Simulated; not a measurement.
**Compressing YB$_{2}$**

Computed with DFT PBEsol, scalar-relativistic, plane waves, PAW. Run with 420 eV cutoff, 15×15×12 k-mesh, Gaussian smearing of 0.10 eV, no spin polarisation.

Starting point, cell and atoms relaxed:

```xyz
3
Lattice="3.2725 0.0000 0.0000 -1.6363 2.8341 0.0000 0.0000 0.0000 3.8258" Properties=species:S:1:pos:R:3 pbc="T T T"
Y     0.0000    0.0000    0.0000
B     0.0000    1.8894    1.9129
B     1.6363    0.9447    1.9129
```

Cell and atoms are relaxed at each pressure within the symmetry of the start, at zero temperature, so transitions that lower the symmetry aren't seen. The k-mesh given is that at zero pressure and may differ at others. a, b and c are the lengths of the cell vectors above.

```
P (GPa) V (Å³/atom) V/V0  a (Å) b (Å) c (Å)
     -3        12.04  1.018  3.293  3.293  3.848
      0        11.83  1.000  3.273  3.273  3.826
      3        11.63  0.983  3.254  3.254  3.805
      8        11.33  0.958  3.226  3.226  3.773
     15        10.97  0.927  3.189  3.189  3.735
     30        10.30  0.871  3.120  3.120  3.666
     60         9.32  0.788  3.009  3.009  3.567
```

Problem. What bulk modulus and pressure derivative fit these points?

Solution. A third-order Birch–Murnaghan fit gives B0 = 175 GPa and B0' = 3.2.

Problem. Which cell vector or vectors give way most up to 60 GPa?

Solution. a and b: the changes are a -8.1 %, b -8.1 %, c -6.8 %.

Timing: 7 of the runs behind this (inputs of 3 atoms) took 32 to 49 s of wall time each (median 38 s), on one thread (processor not recorded). Of these: PBEsol cell relaxation, 32 s. The program was a development build.
